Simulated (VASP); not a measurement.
A run of VASP 6.6.1 is set up as follows.

The input INCAR:

```
SYSTEM = ErSi2
  ADDGRID = .False.
  ALGO = Normal
  EDIFF = 1E-8
  ENCUT = 900
  GGA = PE
  ISIF = 2
  ISMEAR = 0
  ISPIN = 2
  LASPH = .True.
  LCHARG = .False.
  LMAXMIX = 6
  LORBIT = 11
  LREAL = .False.
  LWAVE = .False.
  MAGMOM = 3 0 0
  NBANDS = 20
  NELM = 100
  PREC = Accurate
  SIGMA = 0.02
```

File KPOINTS:

```
k-points
0
Gamma
  8 8 7
  0 0 0
```

Contents of POSCAR:

```
ErSi2
1.0
    4.0700706060      0.0000000000      0.0000000000
   -2.0350353030      3.5247845400      0.0000000000
    0.0000000000      0.0000000000      3.8615268000
Er Si
1 2
Direct
    0.0000000000      0.0000000000      0.0000000000
    0.3333333333      0.6666666667      0.5000000000
    0.6666666667      0.3333333333      0.5000000000
```

Potentials or basis: VASP PAW PBE potentials, release 64 (Er_3, Si), 4f in core.

The run is started by

```console
$ cat potpaw_PBE.64/Er_3/POTCAR potpaw_PBE.64/Si/POTCAR > POTCAR
$ mpirun -np 1 vasp_std > vasp.out
```

Q: Estimate the pressure.

A: 0.9 GPa.

Q: Estimate the net moment.

A: -0.06 μB per cell.

Caveat: the magnetic or orbital state may not be the lowest. The state reached can hang on the start; a lower one may exist.

The PBE single point behind this (3 atoms in its input) took 2.5 min of wall time on one MPI rank of Intel Xeon Platinum 8488C (Sapphire Rapids). The host was shared, so the time is rough.
